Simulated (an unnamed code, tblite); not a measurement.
# ZrS₃ with GFN2-xTB from a Python script

These are simulated results from tblite 0.8.0, not measurements. The cell began as a database structure and was relaxed with r2SCAN+rVV10 in plane waves (unnamed code). All runs are without spin polarisation.

Space group P2_1/m (No. 11), monoclinic; conventional cell a = 5.152 Å, b = 3.638 Å, c = 9.009 Å, β = 97.4°, 20.93 Å³ an atom. Zr is surrounded by 8 S at 2.61–2.73 Å; S is surrounded by 1 S at 2.07 Å and 2 Zr at 2.62 Å; S is surrounded by 4 Zr at 2.61–2.73 Å; S is surrounded by 1 S at 2.07 Å and 2 Zr at 2.61 Å.

tblite solves periodic systems at the zone centre alone, so the script builds a cluster of 2×3×1 conventional cells (48 atoms), which folds in a coarse mesh of k points.

The script, run.py:

```python
import json
from ase import Atoms
from ase.build import make_supercell
from ase.units import Bohr, GPa, Hartree
from tblite.interface import Calculator

atoms = Atoms(['Zr', 'Zr', 'S', 'S', 'S', 'S', 'S', 'S'],
              cell=[[5.15186702, 0.0, 0.00593645], [0.0, 3.6378872, 0.0], [-1.17121659, 0.0, 8.93292311]],
              scaled_positions=[[0.284726672, 0.75, 0.65459996], [0.715273328, 0.25, 0.34540004], [0.873666776, 0.75, 0.168399518], [0.126333224, 0.25, 0.831600482], [0.237431829, 0.25, 0.445508937], [0.762568171, 0.75, 0.554491063], [0.527195723, 0.25, 0.828399258], [0.472804277, 0.75, 0.171600742]],
              pbc=True)
cluster = make_supercell(atoms, [[2, 0, 0], [0, 3, 0], [0, 0, 1]])
calc = Calculator('GFN2-xTB', cluster.numbers, cluster.positions / Bohr, lattice=cluster.cell[:] / Bohr, periodic=cluster.pbc)
calc.set('temperature', 0.02 / Hartree)
calc.set('max-iter', 150)
res = calc.singlepoint()
levels = res.get('orbital-energies') * Hartree
nv = round(res.get('orbital-occupations').sum() / 2)
cells = len(cluster) // len(atoms)
out = {'energy_per_cell': res.get('energy') * Hartree / cells, 'homo': levels[nv - 1], 'lumo': levels[nv],
       'stress': (-res.get('virial') * Hartree / cluster.get_volume() / GPa).tolist(), 'charges': res.get('charges')[:len(atoms)].tolist(), 'electrons': 2 * nv / cells}
json.dump(out, open('results.json', 'w'))
for key, value in out.items():
    print(key, value)
```

Command: `python run.py`.

Output:

```
------------------------------------------------------------
  cycle        total energy    energy error   density error
------------------------------------------------------------
      1     -134.7169204386  -1.3517300E+02   6.0926074E-01
      2     -135.7224561415  -1.0055357E+00   2.4773097E-01
      3     -135.9300245600  -2.0756842E-01   3.3097728E-01
      4     -137.2508378994  -1.3208133E+00   1.8885232E-01
      5     -136.8584312534   3.9240665E-01   1.9014337E-01
      6     -137.5897775068  -7.3134625E-01   3.2846368E-02
      7     -137.5941955233  -4.4180165E-03   2.3112731E-02
      8     -137.5949662066  -7.7068327E-04   1.4529986E-02
      9     -137.5986062342  -3.6400276E-03   5.2150641E-03
     10     -137.5989064876  -3.0025341E-04   3.1031095E-03
     11     -137.5990432740  -1.3678640E-04   1.9197194E-03
     12     -137.5991246578  -8.1383866E-05   1.0948231E-03
     13     -137.5991353684  -1.0710589E-05   5.4721235E-04
     14     -137.5991400626  -4.6941812E-06   4.5846989E-04
     15     -137.5991301943   9.8683377E-06   7.7653832E-04
     16     -137.5991311353  -9.4107833E-07   7.3516407E-04
     17     -137.5991379964  -6.8610692E-06   5.1424230E-04
     18     -137.5991414994  -3.5030335E-06   3.4562332E-04
     19     -137.5991440081  -2.5086617E-06   1.0766274E-04
     20     -137.5991442477  -2.3956531E-07   3.3115544E-05
     21     -137.5991442620  -1.4327981E-08   1.6920163E-05
------------------------------------------------------------

energy_per_cell -624.0439051893359
homo -9.943070872248144
lumo -9.0236508407555
stress [[7.107691861559544, 0.0002799824235434692, 0.42533359490244926], [0.00027998242354337384, 6.066404076606485, -0.00010055644838733887], [0.4253335949024495, -0.0001005564483877367, -0.24102288844268385]]
charges [0.9382451731764025, 0.9382914253557337, -0.17064566156050065, -0.17064201118432265, -0.5865182678290863, -0.5865181799986803, -0.18109470336276268, -0.18109498890216652]
electrons 44.0
```

The cycle table is in hartree for the whole cluster, and the lines after it are in eV (the energy for one cell). The printed stress is in GPa and positive in compression, and the pressure is its mean diagonal.

GFN2-xTB gives a gap of 0.92 eV. On the same cell, plane-wave PBE (unnamed code, 6×8×4 k points and the special points) gives a gap of 1.11 eV and r2SCAN a gap of 1.46 eV; on shared hosts these took about 31 and 68 core-seconds on the 8-atom cell. Semilocal gaps usually lie below measured ones. xTB was fitted to molecules, so gaps, charges and pressures of solids can be far off, and the gap also depends on the size of the cluster.

The same script was run on cells scaled at fixed shape and fractional coordinates:

```csv
volume (Å³/atom),energy (meV/atom),"pressure (GPa, positive in compression)",gap (eV)
18.42,151.8,16.42,0.98
19.67,52.4,9.34,0.96
20.93,0.0,4.31,0.92
22.19,-20.1,0.98,0.87
23.44,-18.4,-1.39,0.82
```

A Birch-Murnaghan fit puts the minimum at 22.67 Å³/atom, 8.3 % above the given cell, with a bulk modulus of 43.1 GPa at fixed shape.

xTB was fitted mostly to molecules, and a small cluster samples few k points, so gaps, pressures and kinks along a curve can be far from a solid's.

The runs are scalar-relativistic, without spin-orbit coupling.
